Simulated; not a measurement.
Crystal: Mg5Se.

```
Se Mg
1.0
     5.42047   -1.72051    0.00000
     5.42047    1.72051    0.00000
    -2.39049    0.00000    7.55143
Se Mg
1 5
Cartesian
  4.6410 0.0000 5.3126
  1.4222 0.0000 5.0820
  9.2141 0.0000 3.4314
  6.4239 0.0000 2.2025
  3.4319 0.0000 0.7904
  -1.9870 0.0000 7.0939
```

The cell comes from a database or a generator and needn't be the stable form of this composition.

Base run:

* Program: an electronic-structure code
* Functional: r2SCAN
* Potentials or basis: built-in PAW
* Cutoff: 500 eV
* Density cutoff: 2000 eV
* k mesh: 8 × 8 × 4
* Occupations: fermi-dirac, width 0.05 eV
* Spin: no spin polarisation

Its results: band gap on the k mesh none (metal or under the smearing width); pressure -0.8 GPa; largest force 0.172 eV/Å.

Problem. The run is repeated on the same cell with these changes: functional from r2SCAN to PBE; cutoff from 500 eV to 420 eV; density cutoff from 2000 eV to 1680 eV. What comes out?

Solution. Band gap on the k mesh none (metal or under the smearing width); pressure 0.0 GPa; largest force 0.054 eV/Å.

Caveats: the PAW data sets come from PBE, with cores solved anew for the run's functional, which leaves a small shift of forces and pressure (some runs).

Not every run made on this cell is shown here.

Wall-clock times with 6 atoms in the input: PBE band structure, 41 s on 2 threads of AMD EPYC 7R43 (Zen 3); r2SCAN band structure, 1.8 min on 2 threads of Arm Neoverse V2. Each time covers all that its run computed. The hosts were shared, and the program was a development build.
